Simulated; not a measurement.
## CuO (Tenorite) under changes of volume

One of the cells (10.135 Å³/atom); the others are scaled copies at fixed shape and fractional positions:

```
CELL_PARAMETERS angstrom
2.34185 -1.71130 0.00000
2.34185 1.71130 0.00000
-0.85003 0.00000 5.05787
ATOMIC_POSITIONS crystal
Cu 0.50000 0.00000 0.50000
Cu 0.00000 0.50000 0.00000
O 0.41840 0.58160 0.75000
O 0.58160 0.41840 0.25000
```

| Property | Result |
| --- | --- |
| Program | unnamed code |
| Functional | LDA |
| Potentials or basis | built-in PAW |
| Cutoff | 420 eV (not typed: the program's choice for these potentials) |
| k mesh | 10 × 10 × 5 |
| Occupations | fermi-dirac, width 0.05 eV |
| Spin | no spin polarisation |

```tsv
volume (Å³/atom)	energy over the lowest point (meV/atom)	pressure (GPa)	largest force (eV/Å)
9.527	0.00	2.1	0.273
9.730	0.21	-2.3	0.346
9.932	5.66	-6.2	0.412
10.135	15.71	-9.6	0.473
10.338	?	?	?
10.540	47.62	-15.3	0.579
10.743	68.60	-17.7	0.625
```

Q: What does the run at 10.338 Å³/atom give?

A: Energy over the lowest point 29.84 meV/atom; pressure -12.6 GPa; largest force 0.528 eV/Å.

Worked out: A Birch-Murnaghan fit of order 3 (a polynomial in V^(-2/3)) to the other rows has its minimum at 9.62 Å³/atom with B0 = V·E''(V) = 210 GPa and B' = 4.8 at fixed shape and positions, which overstates the stiffness. It gives 29.91 meV/atom at 10.338 Å³/atom, against the run's 29.84, and -dE/dV = -12.7 GPa, against -12.6.

Energies are extrapolated to zero smearing.

Caveats: the run has no spin polarisation; the PAW data sets come from PBE, with cores solved anew for the run's functional, which leaves a small shift of forces and pressure.

Timing: 7 timed runs behind this (LDA single point; inputs of 4 atoms) took 4.7 to 7.1 s of wall time each (median 5 s), on 2 threads of Arm Neoverse V1. Launch command: `dft run input.yaml --threads 2 --pin off --max-ram 5632MiB --backend cpu --events-out ev --progress --plain --runs-dir out`. The hosts were shared with other jobs. The program was a development build.
